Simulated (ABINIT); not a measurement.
Runs of ABINIT 10.8.3 (patched build) on PIr2. Symmetry: Fm-3m, No. 225, cubic system. The conventional cell has a = 5.535 Å, b = 5.535 Å, c = 5.535 Å, α = 90.00°, β = 90.00°, γ = 90.00°. Ir (site symmetry -43m) has 4 P at 2.40 Å as nearest neighbours. P (site symmetry m-3m) has 8 Ir at 2.40 Å as nearest neighbours. 

| task | level | potentials or basis | k mesh | cutoff (eV) | fine-grid cutoff | gap on the mesh (eV) | pressure (GPa) |
| --- | --- | --- | --- | --- | --- | --- | --- |
| single point | LDA | JTH PAW LDA v2.0 | 6 × 6 × 6 | 544 | 1088.46 eV | none | -5.0 |
| band structure | revPBE | JTH PAW PBE v2.0 | 8 × 8 × 8 | 544 | 1088.46 eV | none | (b) |
| single point | PBEsol | JTH PAW PBE v2.0 | 6 × 6 × 6 | 544 | 1088.46 eV | none | (a) |
| band structure | WC | JTH PAW PBE v2.0 | 8 × 8 × 8 | 544 | 1088.46 eV | none | 2.4 |
| band structure | PW91 | JTH PAW PBE v2.0 | 8 × 8 × 8 | 544 | 1088.46 eV | none | 9.3 |
| band structure | LDA | JTH PAW LDA v2.0 | 8 × 8 × 8 | 544 | 1088.46 eV | none | -5.2 |

Alike in all rows: no spin polarisation; cell as given; smearing fermi-dirac 0.05 eV.

Question: Estimate the missing entries.

Answer: (a) 0.6; (b) 10.5.

Caveats: the PAW data sets were made with another functional, which shifts forces and pressure a little (some runs); spin-orbit coupling is left out, which moves the levels of the heavy elements (some runs).

A k mesh can miss the band edges, and the runs leave out spin-orbit coupling on Ir.

A gap of «none» marks a metal or a gap under the smearing width.

Runs at the PBE level aren't shown here.

Wall time of the runs with 3 atoms in the input: LDA single point, 16 s; PBEsol single point, 29 s; revPBE band structure, 1.9 min; LDA band structure, 2.1 min; PW91 band structure, 2.3 min; WC band structure, 2.6 min. They ran on one thread of Arm Neoverse V1. Launch command: `abinit run.abi > log 2>&1`. The times give a sense of scale, and aren't a controlled comparison. The hosts were shared with other jobs.
